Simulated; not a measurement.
# NbP (I4_1md): a series of runs

The runs below take NbP through relaxation of cell and atoms, with PBE.

Program: an electronic-structure code. These are calculated values, not measurements. Logs are shortened: lines on timing, memory, paths and dates and some standing lists are left out, and cuts for length are marked.

### Step 1. The structure

The structure is tetragonal, space group I4_1md (No. 109). Conventional cell: a = 3.350 Å, b = 3.350 Å, c = 11.480 Å, α = 90.00°, β = 90.00°, γ = 90.00°. Nb (site symmetry 2mm) is surrounded by 6 P at 2.55 Å. Around P (site symmetry 2mm) lie 6 Nb at 2.55 Å.

The cell is a database's computed one.

### Step 2. Relaxation of cell and atoms, PBE

input.yaml reads:

```yaml
crystal:
  lattice:
    - [-1.6749232544, 1.6749232544, 5.7401081759]
    - [1.6749232544, -1.6749232544, 5.7401081759]
    - [1.6749232544, 1.6749232544, -5.7401081759]
  atoms:
    - { symbol: Nb, position: [0.2498808, 0.7498808, 0.5] }
    - { symbol: Nb, position: [0.4998808, 0.4998808, 0.0] }
    - { symbol: P, position: [0.83274777, 0.33274777, 0.5] }
    - { symbol: P, position: [0.08274777, 0.08274777, 0.0] }
hamiltonian:
  xc: pbe
  pseudopotentials: { kind: paw }
kpoints:
  mp_grid: { grid: [11, 11, 11] }
scf:
  occupations: { method: fermi_dirac, width: 0.05 }
output:
  forces: true
  stress: true
  eigenvalues: true
relax:
  f_tol: 0.01
  max_steps: 40
  cell: { stress_tol: 0.05 }
```

Potentials or basis: built-in PAW.

Launch:

```bash
dft run input.yaml --threads 2 --pin off --max-ram 5632MiB --backend cpu --events-out ev --progress --plain --runs-dir out
```

The program printed:

```text
Warning: RAYON_NUM_THREADS=2 ignored (pool sized by the plan → 2); use --threads N
basis.fft_grid_basis auto: the FFT boxes are laid along the combinations [[1, 0, 1], [0, 1, 1], [0, 0, 1]] of the cell's own vectors, 3.350, 3.350 and 6.210 Å long. The dense box has 24×24×45 points. Along the cell's own vectors, as sized, it would have 45×45×45, 3.52 times as many. Of the 8 symmetry operations that the crystal satisfies within crystal.symmetry.tolerance (time reversal apart; of a slab, those that keep its plane) the dense box along the cell's own vectors carries 8, and the one as laid loses 6 of those. basis.fft_grid_basis: typed keeps the cell's own vectors: state it where this run's energies or levels are differenced outside the engine with another run's, or held beside a run that keeps those vectors.
Engine: dft, aarch64-unknown-linux-gnu
Pseudopotentials: kind: paw
Pseudopotential: Nb, paw, valence charge 13, recommended cutoff 420 eV (normal), Nb.paw
Pseudopotential: P, paw, valence charge 5, recommended cutoff 420 eV (normal), P.paw
Functional definition: PBE
  parameter kappa = 0.804
  parameter beta = 0.06672455060314922
  exchange = pbe_x(kappa = kappa, mu = beta*pi^2/3)
  correlation = pbe_c(beta = beta)
Crystal: 4 atoms, lattice volume = 64.412 Å³
Basis set: ecut = 420 eV, 1231 PW (Γ), FFT grids on a1+a3, a2+a3, a3, exchange–correlation on 48×48×90 points (8 copies of the dense FFT grid, shifted against one another)
Bands: 22, of which v1, the nominal top of the filled ones, is band 18 counted from 1 (17 counted from 0)
Symmetry: 8 space group operations
Space group: I41md (ITA 109), of the structure as read, at distance tolerance 4.0e-5 Å
k-points: 126 of 1331 (time reversal used)
Non-local potential: Nb, projectors of the file, l = 0: 3, l = 1: 2, l = 2: 2, l = 3: 1
Non-local potential: P, projectors of the file, l = 0: 2, l = 1: 2, l = 2: 2
PAW form: soft (Blöchl's): semilocal exchange-correlation on the pseudo side does not see the compensation charge
PAW one-centre angular grid: Nb, 590 points (default); XC on 64 Gauss nodes
PAW one-centre angular grid: P, 110 points (default); XC on 64 Gauss nodes
Initial density: superposition of atomic densities (neutral atoms: chi_scale 0, normalization atom), corrected by the library's trained network
Initial wavefunctions: pseudopotential atomic-orbital guess
Functional: x = pbe(κ = 0.804, μ = 0.2195149727645171), c = pbe(β = 0.06672455060314922)
SCF iter   1: F=—  HF=-10620.068547 eV  |F-HF|=—  |Δ(HF+E_count)|=         —  Δρ=8.10e-3  dr2=3.04e-2  ethr=1.77e-3  ⟨swp⟩=6.0  Hψ=14025  notcnv=0
preconditioner: auto → Kerker (q_TF=auto, 2.476 Å⁻¹)  [metal: Δε(μ)=0.007 eV  Ē_g=6.515 eV  σ=0.050 eV  W_gap=0.03  n_scr=12 (ndim 8)  ℏωp=20.7 eV  f_vac=0.000  D(μ)=0.64/eV (n_scr^D=2)]
SCF iter   2: F=—  HF=-10620.067237 eV  |F-HF|=—  |Δ(HF+E_count)|=   1.31e-3  Δρ=4.50e-3  dr2=8.15e-3  ethr=8.44e-5  ⟨swp⟩=1.5  Hψ=3868  notcnv=0
SCF iter   3: F=—  HF=-10620.067768 eV  |F-HF|=—  |Δ(HF+E_count)|=   5.31e-4  Δρ=7.21e-4  dr2=2.70e-4  ethr=2.26e-5  ⟨swp⟩=2.1  Hψ=3749  notcnv=0
SCF iter   4: F=—  HF=-10620.067772 eV  |F-HF|=—  |Δ(HF+E_count)|=   4.75e-6  Δρ=1.17e-4  dr2=8.36e-6  ethr=7.50e-7  ⟨swp⟩=2.6  Hψ=4671  notcnv=0
SCF iter   5: F=—  HF=-10620.067774 eV  |F-HF|=—  |Δ(HF+E_count)|=   1.62e-6  Δρ=2.10e-5  dr2=2.87e-7  ethr=2.32e-8  ⟨swp⟩=2.5  Hψ=4162  notcnv=0
SCF iter   6: F=-10620.067774 eV  HF=-10620.067774 eV  |F-HF|=3.17e-9  |Δ(HF+E_count)|=   1.95e-8  Δρ=5.34e-6  dr2=1.67e-8  ethr=2.78e-10  ⟨swp⟩=5.1  Hψ=11432  notcnv=0
SCF 1 converged in 6 iterations: F = -10620.067774 eV  dr2 = 1.67e-8
relax step   1: F+E_penalty+E_count = -10620.06777390 eV  Δ(F+E_penalty+E_count) = +0.000e0 eV  max|allowed force component| = 1.617e-2 eV/Å  Δτ_max = 0.0000 Å  P = -1.077 GPa  Ω = 64.412 Å³  (6 SCF iters, dr2 threshold 1.00e-7 eV, accepted)
Crystal: 4 atoms, lattice volume = 63.739 Å³
Initial density: handed on by an earlier stage of this run
Initial wavefunctions: those handed on with the density
iter 1 solved again at ethr=1.13e-6 eV; its pass at ethr=3.10e-3 eV (dr2=4.07e-4 eV) is discarded
SCF iter   1: F=—  HF=-10620.068508 eV  |F-HF|=—  |Δ(HF+E_count)|=         —  Δρ=9.13e-4  dr2=4.47e-4  ethr=1.13e-6  ⟨swp⟩=2.7  Hψ=17419  notcnv=0
preconditioner: auto → Kerker (q_TF=auto, 2.481 Å⁻¹)  [metal: Δε(μ)=0.049 eV  Ē_g=6.527 eV  σ=0.050 eV  W_gap=0.24  n_scr=12 (ndim 8)  ℏωp=20.8 eV  f_vac=0.000  D(μ)=0.63/eV (n_scr^D=2)]
SCF iter   2: F=—  HF=-10620.068444 eV  |F-HF|=—  |Δ(HF+E_count)|=   6.39e-5  Δρ=5.53e-4  dr2=1.73e-4  ethr=1.13e-6  ⟨swp⟩=1.0  Hψ=2772  notcnv=0
SCF iter   3: F=—  HF=-10620.068407 eV  |F-HF|=—  |Δ(HF+E_count)|=   3.79e-5  Δρ=6.40e-5  dr2=2.32e-6  ethr=4.82e-7  ⟨swp⟩=2.0  Hψ=3986  notcnv=0
iter 4 did not close the SCF: its close was put off for the readings that it lacked (scf_convergence_deferred on its scf_iter line)
SCF iter   4: F=-10620.068407 eV  HF=-10620.068407 eV  |F-HF|=1.46e-8  |Δ(HF+E_count)|=   1.96e-7  Δρ=1.20e-5  dr2=9.53e-8  ethr=6.45e-9  ⟨swp⟩=2.9  Hψ=4918  notcnv=0
iter 5 did not close the SCF: its close was put off for the readings that it lacked (scf_convergence_deferred on its scf_iter line)
SCF iter   5: F=-10620.068407 eV  HF=-10620.068407 eV  |F-HF|=1.47e-10  |Δ(HF+E_count)|=   4.31e-9  Δρ=3.09e-6  dr2=6.87e-9  ethr=2.65e-10  ⟨swp⟩=2.1  Hψ=3624  notcnv=0
SCF iter   6: F=-10620.068407 eV  HF=-10620.068407 eV  |F-HF|=2.18e-11  |Δ(HF+E_count)|=  5.77e-10  Δρ=7.48e-7  dr2=3.64e-10  ethr=1.91e-11  ⟨swp⟩=1.3  Hψ=7405  notcnv=0
SCF 2 converged in 6 iterations: F = -10620.068407 eV  dr2 = 3.64e-10
relax step   2: F+E_penalty+E_count = -10620.06840677 eV  Δ(F+E_penalty+E_count) = -6.329e-4 eV  max|allowed force component| = 1.503e-2 eV/Å  Δτ_max = 0.0038 Å  P = +0.742 GPa  Ω = 63.739 Å³  energy of the carried Pulay correction = +1.158e-4 eV  (6 SCF iters, dr2 threshold 4.00e-7 eV, accepted)
Crystal: 4 atoms, lattice volume = 64.022 Å³
iter 1 solved again at ethr=3.47e-7 eV; its pass at ethr=3.10e-3 eV (dr2=1.25e-4 eV) is discarded
SCF iter   1: F=—  HF=-10620.069447 eV  |F-HF|=—  |Δ(HF+E_count)|=         —  Δρ=4.83e-4  dr2=1.35e-4  ethr=3.47e-7  ⟨swp⟩=3.1  Hψ=17210  notcnv=0
preconditioner: auto → Kerker (q_TF=auto, 2.479 Å⁻¹)  [metal: Δε(μ)=0.041 eV  Ē_g=6.508 eV  σ=0.050 eV  W_gap=0.20  n_scr=12 (ndim 8)  ℏωp=20.8 eV  f_vac=0.000  D(μ)=0.65/eV (n_scr^D=2)]
SCF iter   2: F=—  HF=-10620.069428 eV  |F-HF|=—  |Δ(HF+E_count)|=   1.94e-5  Δρ=2.90e-4  dr2=5.15e-5  ethr=3.47e-7  ⟨swp⟩=1.0  Hψ=2772  notcnv=0
SCF iter   3: F=—  HF=-10620.069415 eV  |F-HF|=—  |Δ(HF+E_count)|=   1.30e-5  Δρ=3.43e-5  dr2=6.96e-7  ethr=1.43e-7  ⟨swp⟩=2.0  Hψ=3964  notcnv=0
iter 4 did not close the SCF: its close was put off for the readings that it lacked (scf_convergence_deferred on its scf_iter line)
SCF iter   4: F=-10620.069415 eV  HF=-10620.069415 eV  |F-HF|=1.56e-9  |Δ(HF+E_count)|=   7.84e-9  Δρ=6.91e-6  dr2=2.35e-8  ethr=1.93e-9  ⟨swp⟩=2.6  Hψ=4638  notcnv=0
iter 5 did not close the SCF: its close was put off for the readings that it lacked (scf_convergence_deferred on its scf_iter line)
SCF iter   5: F=-10620.069415 eV  HF=-10620.069415 eV  |F-HF|=2.26e-10  |Δ(HF+E_count)|=   1.14e-9  Δρ=1.24e-6  dr2=1.27e-9  ethr=6.54e-11  ⟨swp⟩=2.1  Hψ=3978  notcnv=0
SCF iter   6: F=-10620.069415 eV  HF=-10620.069415 eV  |F-HF|=3.64e-12  |Δ(HF+E_count)|=  2.91e-11  Δρ=3.18e-7  dr2=6.28e-11  ethr=3.52e-12  ⟨swp⟩=1.0  Hψ=7123  notcnv=0
SCF 3 converged in 6 iterations: F = -10620.069415 eV  dr2 = 6.28e-11
relax step   3: F+E_penalty+E_count = -10620.06941456 eV  Δ(F+E_penalty+E_count) = -1.008e-3 eV  max|allowed force component| = 1.401e-4 eV/Å  Δτ_max = 0.0020 Å  P = -0.010 GPa  Ω = 64.022 Å³  energy of the carried Pulay correction = +6.708e-5 eV  (6 SCF iters, dr2 threshold 4.00e-7 eV, accepted)
Initial wavefunctions: pseudopotential atomic-orbital guess (no wavefunctions were taken with the density)
iter 1 solved again at ethr=9.76e-9 eV; its pass at ethr=3.10e-3 eV (dr2=3.51e-6 eV) is discarded
SCF iter   1: F=—  HF=-10620.069349 eV  |F-HF|=—  |Δ(HF+E_count)|=         —  Δρ=8.81e-6  dr2=6.46e-9  ethr=9.76e-9  ⟨swp⟩=3.7  Hψ=22908  notcnv=0
preconditioner: auto → Kerker (q_TF=auto, 2.479 Å⁻¹)  [metal: Δε(μ)=0.042 eV  Ē_g=6.508 eV  σ=0.050 eV  W_gap=0.20  n_scr=12 (ndim 8)  ℏωp=20.8 eV  f_vac=0.000  D(μ)=0.65/eV (n_scr^D=2)]
SCF iter   2: F=—  HF=-10620.069351 eV  |F-HF|=—  |Δ(HF+E_count)|=   2.07e-6  Δρ=4.65e-6  dr2=1.73e-9  ethr=1.79e-11  ⟨swp⟩=2.6  Hψ=4795  notcnv=0
iter 3 did not close the SCF: its close was put off for the readings that it lacked (scf_convergence_deferred on its scf_iter line)
SCF iter   3: F=-10620.069351 eV  HF=-10620.069351 eV  |F-HF|=1.09e-11  |Δ(HF+E_count)|=   3.45e-9  Δρ=2.42e-7  dr2=1.19e-11  ethr=4.79e-12  ⟨swp⟩=2.0  Hψ=4955  notcnv=0
iter 4 did not close the SCF: its close was put off for the readings that it lacked (scf_convergence_deferred on its scf_iter line)
SCF iter   4: F=-10620.069351 eV  HF=-10620.069351 eV  |F-HF|=1.82e-12  |Δ(HF+E_count)|=  9.09e-12  Δρ=5.08e-8  dr2=1.10e-12  ethr=1.00e-12  ⟨swp⟩=1.0  Hψ=2772  notcnv=0
iter 5 did not close the SCF: its close was put off for the readings that it lacked (scf_convergence_deferred on its scf_iter line)
SCF iter   5: F=-10620.069351 eV  HF=-10620.069351 eV  |F-HF|=3.64e-12  |Δ(HF+E_count)|=  1.82e-12  Δρ=1.22e-8  dr2=1.16e-13  ethr=1.00e-12  ⟨swp⟩=1.0  Hψ=2772  notcnv=0
iter 6 did not close the SCF: its close was put off for the readings that it lacked (scf_convergence_deferred on its scf_iter line)
SCF iter   6: F=-10620.069351 eV  HF=-10620.069351 eV  |F-HF|=3.64e-12  |Δ(HF+E_count)|=  3.64e-12  Δρ=3.16e-9  dr2=8.13e-15  ethr=1.00e-12  ⟨swp⟩=1.0  Hψ=2772  notcnv=0
SCF iter   7: F=-10620.069351 eV  HF=-10620.069351 eV  |F-HF|=1.82e-12  |Δ(HF+E_count)|=  5.46e-12  Δρ=7.11e-10  dr2=5.21e-16  ethr=1.00e-12  ⟨swp⟩=1.0  Hψ=6048  notcnv=0
SCF 4 converged in 7 iterations: F = -10620.069351 eV  dr2 = 5.21e-16
relax step   4: F+E_penalty+E_count = -10620.06935103 eV  Δ(F+E_penalty+E_count) = +6.354e-5 eV  max|allowed force component| = 1.384e-4 eV/Å  Δτ_max = 0.0000 Å  P = -0.011 GPa  Ω = 64.022 Å³  stress off target by 1.62e-2 GPa  SCF on the basis re-selected at this cell (its energy is not comparable with the rows above)  (7 SCF iters)
basis re-selected at this cell: Δ(F+E_penalty+E_count) = +6.354e-5 eV, ΔP = -0.001 GPa vs the last step (what re-selecting the basis moved, of the pressure what is left beyond the Pulay correction that the steps carried, after the strain that the cell walked since its last selection, with what the two solves' SCF thresholds leave and, on support functions, any second-order correction that the steps lacked; it is no measure of the basis error at this ecutwfc). This SCF's stress stands 1.62e-2 GPa from its target on what of the cell is left free (relax.cell.stress_tol is 5.00e-2 GPa) and its largest allowed force component is 1.38e-4 eV/Å (relax.f_tol is 1.00e-2 eV/Å): within both
SCF converged after 7 iterations
Free energy (F): -10620.069351 eV
Harris-Foulkes:  -10620.069351 eV  (|F-HF|=1.82e-12)
Internal energy: -10620.063891 eV  (E = F + TS)
E sigma→0 (E₀):  -10620.066621 eV
Entropy (-TS):   -0.005460 eV (-1.365 meV/atom)
Fermi energy:    14.961039 eV
--- Per-component energies (eV) ---
  E_band       = -143.618042
  E_kinetic    = 934.101453
  E_local      = -1719.920838  (includes V_loc(G=0)·N_el)
  E_nonlocal   = 304.798764
  E_hartree    = 559.308369
  E_xc         = -477.570823
  E_vxc        = -552.237688  (∫ρ·V_xc dr)
  E_paw        = -7284.866379  (= ΣΔE_a)
  E_vpaw       = -228.976494  (= ΣTr[D̂ρ^β])
  E_aug_tail   = 0.000022  (compensation charges beyond the density's cutoff)
  E_ewald      = -2935.914457
  E_smearing   = -0.005460  (= −TS)
  E_closure    = 0.000000  (closes the sum)
  Σ components = -10620.069351   (vs F -10620.069351, Δ=0.00e0)
--- Forces (eV/Å), atoms counted from 1 ---
  atom   1  Nb     0.00000000     0.00000000    -0.00013845
  atom   2  Nb    -0.00000000    -0.00000000    -0.00013845
  atom   3  P      0.00000000     0.00000000     0.00013844
  atom   4  P     -0.00000000     0.00000000     0.00013844
  max |Σ_I F_I| component: 1.14e-8 eV/Å
--- Stress (GPa, compression-positive) ---
       -0.008156      -0.000000      -0.000000
       -0.000000      -0.008156       0.000000
       -0.000000       0.000000      -0.016248
  P = ⅓ Tr σ = -0.0109 GPa (-0.109 kbar)
--- Band table (eV; the first three rows and the last of 126) ---
  k-point 0: bands = ["-39.9462", "-39.9078", "-16.2266", "-16.0234", "-16.0234", "-15.8791", "-15.8791", "-15.8335", "2.2172", "4.6454", "8.7862", "11.9319", "12.7150", "12.7150", "12.8251", "13.2585", "13.5992", "13.5992", "15.7787", "16.5591", "17.6413", "18.1015"]
  k-point 1: bands = ["-39.9426", "-39.9058", "-16.2153", "-16.0463", "-16.0404", "-15.9022", "-15.8959", "-15.8310", "2.4394", "4.7158", "8.9058", "11.5929", "12.5303", "12.5762", "12.6334", "13.0876", "13.6880", "13.8303", "15.4634", "16.0614", "17.6633", "17.6635"]
  k-point 2: bands = ["-39.9330", "-39.9009", "-16.1897", "-16.1044", "-16.0793", "-15.9555", "-15.9391", "-15.8338", "3.0377", "4.8536", "9.3298", "10.8030", "11.5016", "12.0604", "12.1939", "13.2562", "14.1082", "14.2151", "15.2198", "15.4195", "17.1447", "18.0003"]
  k-point 125: bands = ["-39.9260", "-39.9253", "-16.0698", "-16.0323", "-16.0297", "-16.0159", "-15.8879", "-15.8684", "3.2810", "3.3044", "10.8271", "10.9811", "11.8330", "12.1365", "12.2766", "12.7520", "13.9932", "14.5459", "15.8276", "16.6394", "17.0037", "17.3318"]
--- Relaxed structure (3 steps of the walk, 3 accepted, 1 SCFs on fresh bases) ---
  F+E_penalty+E_count = -10620.06935103 eV   max|allowed force component| = 1.384e-4 eV/Å   (the final SCF, on the basis selected at the relaxed cell)
  cell:  # Å, volume = 64.0217 Å³
    - [-1.6735361323032998, 1.6735361323032998, 5.714747348818022]
    - [1.6735361323032998, -1.6735361323032998, 5.714747348818022]
    - [1.6735361323032998, 1.6735361323032998, -5.714747348818022]
  atoms:
    - { symbol: Nb, position: [0.2500363091369492, 0.7500363091369492, 0.5] }
    - { symbol: Nb, position: [0.5000363091369491, 0.5000363091369491, -1.0666776804819521e-33] }
    - { symbol: P, position: [0.8325922608630507, 0.33259226086305077, 0.5] }
    - { symbol: P, position: [0.08259226086305077, 0.08259226086305077, 7.416517331051879e-34] }
```

It took 42 s on 2 threads of Arm Neoverse V1, shared host; peak memory 0.49 GiB.

Results:

```
Free energy                            : -10620.0694 eV
Relaxed volume                         : 16.01 Å³/atom
Relaxed cell                           : a = 6.185 Å, b = 6.185 Å, c = 6.185 Å, α = 148.60°, β = 148.60°, γ = 44.99°
Space group after relaxing (to 0.05 Å) : I4_1md (No. 109)
Energy gained by relaxing              : 0.4 meV/atom
Ionic steps                            : 4
Pressure after relaxing                : 0.0 GPa
Band gap on the k mesh                 : none (metal or under the smearing width)
```

Step by step:
```tsv
step	energy change (eV)	largest force (eV/Å)	volume (Å³)
1	0.0000	0.0162	64.41
2	-0.0006	0.0150	63.74
3	-0.0016	0.0001	64.02
4	-0.0016	0.0001	64.02
```

Final structure:
```
CELL_PARAMETERS angstrom
-1.67354 1.67354 5.71475
1.67354 -1.67354 5.71475
1.67354 1.67354 -5.71475
ATOMIC_POSITIONS crystal
Nb 0.25004 0.75004 0.50000
Nb 0.50004 0.50004 0.00000
P 0.83259 0.33259 0.50000
P 0.08259 0.08259 0.00000
```

Caveat: the plane-wave basis is chosen anew once the cell has moved, so the energies of steps on either side of that aren't comparable.

[end of part 1 of 2]
